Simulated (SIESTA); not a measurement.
Write the native input for SIESTA 5.4.2 that does the following.

```yaml
Task: single point
Functional: PBE
Potentials_or_basis: PseudoDojo 0.4 standard (PBE files)
Basis: DZP (energy shift 0.003 Ry; two zetas on semicore shells)
Grid_cutoff: 800 Ry
Energy_shift: 0.003 Ry
k_mesh: 9 × 9 × 7
Occupations: fermi-dirac, width 0.05 eV
Spin: no spin polarisation
```

The system is NbRh.

```xyz
2
Lattice="2.8420 0.0000 0.0000 0.0000 2.8420 0.0000 0.0000 0.0000 3.8090" Properties=species:S:1:pos:R:3 pbc="T T T"
Rh    1.4210    1.4210    1.9045
Nb    0.0000    0.0000    0.0000
```

These files were run (other wordings do the same):

NbRh.fdf

```
SystemName                      NbRh
SystemLabel                     NbRh
NumberOfSpecies                 2
NumberOfAtoms                   2
%block ChemicalSpeciesLabel
  1  45 Rh
  2  41 Nb
%endblock ChemicalSpeciesLabel

LatticeConstant                 1.0 Ang
%block LatticeVectors
     2.8420000000     0.0000000000     0.0000000000
     0.0000000000     2.8420000000     0.0000000000
     0.0000000000     0.0000000000     3.8090000000
%endblock LatticeVectors
AtomicCoordinatesFormat         Ang
%block AtomicCoordinatesAndAtomicSpecies
     1.4210000000     1.4210000000     1.9045000000  1
     0.0000000000     0.0000000000     0.0000000000  2
%endblock AtomicCoordinatesAndAtomicSpecies

%block kgrid.MonkhorstPack
    9   0   0  0.0
    0   9   0  0.0
    0   0   7  0.0
%endblock kgrid.MonkhorstPack
XC.Functional                   GGA
XC.Authors                      PBE
PAO.BasisSize                   DZP
PAO.EnergyShift                 0.003 Ry
Mesh.Cutoff                     800 Ry
OccupationFunction              FD
ElectronicTemperature           0.05 eV
MaxSCFIterations                120
SCF.MustConverge                false
SCF.Mixer.Method                Pulay
SCF.Mixer.Weight                0.25
SCF.Mixer.History               8
SCF.DM.Tolerance                5.0e-05
SCF.H.Tolerance                 1.0e-03 eV
WriteForces                     true
Charge.Mulliken                 end
%block PAO.Basis
  Rh 5
  n=4 0 2
    2.902 0.000
  n=5 0 2
    8.446 0.000
  n=4 1 2
    3.313 0.000
  n=5 1 1
    8.446
  n=4 2 2
    5.624 0.000
  Nb 5
  n=4 0 2
    3.366 0.000
  n=5 0 2
    9.205 0.000
  n=4 1 2
    3.905 0.000
  n=5 1 1
    9.205
  n=4 2 2
    7.356 0.000
%endblock PAO.Basis
```

Potentials or basis: PseudoDojo 0.4 standard (PBE files), DZP (energy shift 0.003 Ry; two zetas on semicore shells).

Run with:

```sh
$ siesta < NbRh.fdf > NbRh.out 2>&1
```

Results of the run:

```json
{
  "Pressure": "10.3 GPa",
  "Band gap on the k mesh": "none (metal or under the smearing width)"
}
```

Caveat: the basis of atomic orbitals isn't converged, which shifts pressures, moduli and gaps.

Run time: 3.5 min on 1 thread of Arm Neoverse N1 (shared host), peak memory 0.38 GiB.
